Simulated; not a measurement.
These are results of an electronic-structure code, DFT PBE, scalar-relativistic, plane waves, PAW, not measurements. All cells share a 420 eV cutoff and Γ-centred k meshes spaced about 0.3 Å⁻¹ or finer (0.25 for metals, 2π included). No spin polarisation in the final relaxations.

These are static total energies at zero pressure. All come from trial cells, and lower structures may exist.

Problem. These unrelaxed guesses for Mg2Ge are each relaxed within their symmetry. Order them by the energy at which they end, lowest first.
A.

```
Mg Ge
1.0
    -1.88268    1.97848    3.66097
     1.88268   -1.97848    3.66097
     1.88268    1.97848   -3.66097
Mg Ge
2 1
Direct
  0.15648 0.15648 0.00000
  0.84352 0.84352 0.00000
  0.00000 0.50000 0.50000
```

B.

```
Mg Ge
1.0
     4.42557    0.00000    0.00000
    -2.21279    3.83266    0.00000
     0.00000    0.00000    5.39726
Mg Ge
4 2
Direct
  0.00000 0.00000 0.50000
  0.00000 0.00000 0.00000
  0.66667 0.33333 0.25000
  0.33333 0.66667 0.75000
  0.66667 0.33333 0.75000
  0.33333 0.66667 0.25000
```

C.

```
Mg Ge
1.0
     3.94307    0.00000    0.00000
     0.00000    3.94307    0.00000
     0.00000    0.00000    6.01652
Mg Ge
4 2
Direct
  0.00000 0.00000 0.00000
  0.50000 0.50000 0.00000
  0.50000 0.00000 0.27000
  0.00000 0.50000 0.73000
  0.50000 0.00000 0.70000
  0.00000 0.50000 0.30000
```

Solution. A (ends in Fm-3m, anti-fluorite type, 0 meV/atom), C (ends in P4/nmm, Cu2Sb type, 82 meV/atom), B (ends in P6_3/mmc, Ni2In type, 154 meV/atom).

With atoms moved at random, Fm-3m came back. Without a clear test, and held by symmetry: P4/nmm and P6_3/mmc. The Fm-3m cell has the structure into which a cell as deposited in COD relaxes. Some types were kept out of the candidates beforehand, so the set may lack a known form.

Cost: 8 of the runs behind this (PBE cell relaxation; inputs of 3 to 6 atoms) took 21 s to 2.3 min of wall time each (median 33 s), on one thread of Intel Xeon at 2.5 GHz (Skylake/Cascade Lake). Launch command: `dft run input.yaml --threads 1 --pin off --max-ram 2560MiB --backend cpu --events-out ev --progress --plain --runs-dir out`. The hosts were shared, and the program was a development build.
